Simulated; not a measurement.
# AgI (Iodargyrite): the effect of functional

The system is AgI (Iodargyrite).

```
I Ag
1.0
     4.62040    0.00000    0.00000
    -2.31020    4.00138    0.00000
     0.00000    0.00000    7.56980
I Ag
2 2
Direct
  0.33333 0.66667 0.50000
  0.66667 0.33333 0.00000
  0.33333 0.66667 0.13000
  0.66667 0.33333 0.63000
```

The cell isn't the ideal one: volume scaled by 1.02.

Alike in all runs:

* Program: an electronic-structure code
* Task: single point
* Potentials or basis: built-in PAW
* k mesh: 7 × 7 × 4
* Occupations: fermi-dirac, width 0.05 eV
* Spin: no spin polarisation

Q: One run gave: gap on the mesh 1.09 eV; pressure -2.9 GPa; largest force 0.07 eV/Å. Which functional did it use?
A. PBEsol
B. r2SCAN
C. LDA

A: C.

```tsv
functional	cutoff	gap on the mesh (eV)	pressure (GPa)	largest force (eV/Å)
PBEsol	420 eV (not typed: the program's choice for these potentials)	1.24	-1.3	0.07
r2SCAN	500 eV (not typed: the program's choice for these potentials)	1.87	0.5	0.08
LDA	420 eV (not typed: the program's choice for these potentials)	1.09	-2.9	0.07
```

Caveats: odd divisions of the mesh miss points on the zone boundary, where band edges often lie, so the gap on the mesh can be too wide; spin-orbit coupling is left out, which moves the levels of the heavy elements; the PAW data sets come from PBE, with cores solved anew for the run's functional, which leaves a small shift of forces and pressure.

Runs at the PBE level aren't shown here.

Wall-clock times with 4 atoms in the input: PBEsol single point, 5.5 s; LDA single point, 10 s; r2SCAN single point, 15 s. They ran on 2 threads of Intel Xeon at 2.7 GHz. Launch command: `dft run input.yaml --threads 2 --pin off --max-ram 5632MiB --backend cpu --events-out ev --progress --plain --runs-dir out`. The times give a sense of scale, and aren't a controlled comparison. The hosts were shared, so the times are rough. The program was a development build.
